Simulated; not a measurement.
Input deck for the program, then the block of the output on the nuclei.

The cell is a computed structure from the Materials Project (it need not be an observed phase).

```yaml
crystal:
  lattice:
    - [5.180892, 0.0, 0.0]
    - [0.883737, 6.064079, 0.0]
    - [0.530296, 0.5413, 7.058725]
  atoms:
    - { symbol: Al, position: [0.518788, 0.166142, 0.833594] }
    - { symbol: Al, position: [0.481212, 0.833858, 0.166406] }
    - { symbol: Al, position: [0.001202, 0.332666, 0.668181] }
    - { symbol: Al, position: [0.998798, 0.667334, 0.331819] }
    - { symbol: H, position: [0.164353, 0.946608, 0.791052] }
    - { symbol: H, position: [0.835647, 0.053392, 0.208948] }
    - { symbol: H, position: [0.632024, 0.458152, 0.30616] }
    - { symbol: H, position: [0.367976, 0.541848, 0.69384] }
    - { symbol: H, position: [0.276985, 0.273175, 0.351559] }
    - { symbol: H, position: [0.723015, 0.726825, 0.648441] }
    - { symbol: H, position: [0.819797, 0.78982, 0.90349] }
    - { symbol: H, position: [0.180203, 0.21018, 0.09651] }
    - { symbol: H, position: [0.733382, 0.090197, 0.501087] }
    - { symbol: H, position: [0.266618, 0.909803, 0.498913] }
    - { symbol: H, position: [0.227179, 0.592704, 0.994565] }
    - { symbol: H, position: [0.772821, 0.407296, 0.005435] }
    - { symbol: O, position: [0.239695, 0.061211, 0.711405] }
    - { symbol: O, position: [0.760305, 0.938789, 0.288595] }
    - { symbol: O, position: [0.71503, 0.558573, 0.21496] }
    - { symbol: O, position: [0.28497, 0.441427, 0.78504] }
    - { symbol: O, position: [0.147694, 0.376069, 0.416537] }
    - { symbol: O, position: [0.852306, 0.623931, 0.583463] }
    - { symbol: O, position: [0.640822, 0.862566, 0.915798] }
    - { symbol: O, position: [0.359178, 0.137434, 0.084202] }
    - { symbol: O, position: [0.727607, 0.182172, 0.608761] }
    - { symbol: O, position: [0.272393, 0.817828, 0.391239] }
    - { symbol: O, position: [0.196892, 0.697499, 0.095042] }
    - { symbol: O, position: [0.803108, 0.302501, 0.904958] }
kpoints:
  mp_grid: { grid: [5, 4, 4] }
scf:
  occupations: { method: fermi_dirac, width: 0.02 }
hamiltonian:
  xc: pbe
  pseudopotentials: { kind: paw }
output:
  forces: true
  stress: true
  populations: true
  efg:
    quadrupole_moments_barn: { Al: 0.1466, H: 0.00285783, O: -0.02558 }
    contact_densities: true
```

```sh
dft run input.yaml --threads 1 --pin off --max-ram 2560MiB --backend cpu --events-out ev --progress --plain --runs-dir out
```

Of the output, the block on the nuclei alone is shown; the set-up, the SCF iterations, energies, forces and stress are cut. One atom of each set with nearly equal values is shown.

```
--- PAW observables at the nuclei: V_zz in 10²¹ V/m², potentials from the cell's mean, atoms counted from 1 ---
  atom   1  Al V_zz =    -0.940211   η = 0.4463   by run symmetry: allowed   C_q = -3.3328 MHz
            electrostatic potential = -1225.132800 V   contact ρ = 10078.000706 e/Å³
  atom   3  Al V_zz =    -0.347417   η = 0.1525   by run symmetry: allowed   C_q = -1.2315 MHz
            electrostatic potential = -1225.129822 V   contact ρ = 10077.840065 e/Å³
  atom   5  H  V_zz =    +4.254450   η = 0.0236   by run symmetry: allowed   C_q = +0.2940 MHz
            electrostatic potential = -36.553097 V   contact ρ = 3.061104 e/Å³
  atom   7  H  V_zz =    +4.133232   η = 0.0224   by run symmetry: allowed   C_q = +0.2856 MHz
            electrostatic potential = -36.594447 V   contact ρ = 3.028042 e/Å³
  atom   9  H  V_zz =    +4.141762   η = 0.0459   by run symmetry: allowed   C_q = +0.2862 MHz
            electrostatic potential = -36.632094 V   contact ρ = 3.004489 e/Å³
  atom  11  H  V_zz =    +4.239469   η = 0.0509   by run symmetry: allowed   C_q = +0.2930 MHz
            electrostatic potential = -36.468721 V   contact ρ = 3.046235 e/Å³
  atom  13  H  V_zz =    +3.421248   η = 0.0610   by run symmetry: allowed   C_q = +0.2364 MHz
            electrostatic potential = -36.832392 V   contact ρ = 2.863676 e/Å³
  atom  15  H  V_zz =    +3.259436   η = 0.0537   by run symmetry: allowed   C_q = +0.2252 MHz
            electrostatic potential = -36.811718 V   contact ρ = 2.838585 e/Å³
  atom  17  O  V_zz =   +12.130904   η = 0.2434   by run symmetry: allowed   C_q = -7.5032 MHz
            electrostatic potential = -618.656360 V   contact ρ = 2154.950808 e/Å³
  atom  19  O  V_zz =   +11.767875   η = 0.2688   by run symmetry: allowed   C_q = -7.2787 MHz
            electrostatic potential = -618.652636 V   contact ρ = 2154.966981 e/Å³
  atom  21  O  V_zz =   +12.557696   η = 0.6223   by run symmetry: allowed   C_q = -7.7672 MHz
            electrostatic potential = -618.867328 V   contact ρ = 2153.725547 e/Å³
  atom  23  O  V_zz =   +12.584746   η = 0.4688   by run symmetry: allowed   C_q = -7.7839 MHz
            electrostatic potential = -618.668317 V   contact ρ = 2154.478826 e/Å³
  atom  25  O  V_zz =   +10.918067   η = 0.6418   by run symmetry: allowed   C_q = -6.7531 MHz
            electrostatic potential = -619.043912 V   contact ρ = 2153.657543 e/Å³
  atom  27  O  V_zz =   +10.200862   η = 0.5807   by run symmetry: allowed   C_q = -6.3095 MHz
            electrostatic potential = -618.932526 V   contact ρ = 2154.074254 e/Å³
```

The run took 71 s of wall time (71 s of CPU time) and 0.85 GiB at its peak, on 1 thread of Intel Xeon Platinum 8259CL CPU @ 2.50GHz (Skylake/Cascade Lake) (x86_64; 32 cores open to the job, memory cap 2.5 GiB, no GPU), a shared host with a load of 0.7 a core.
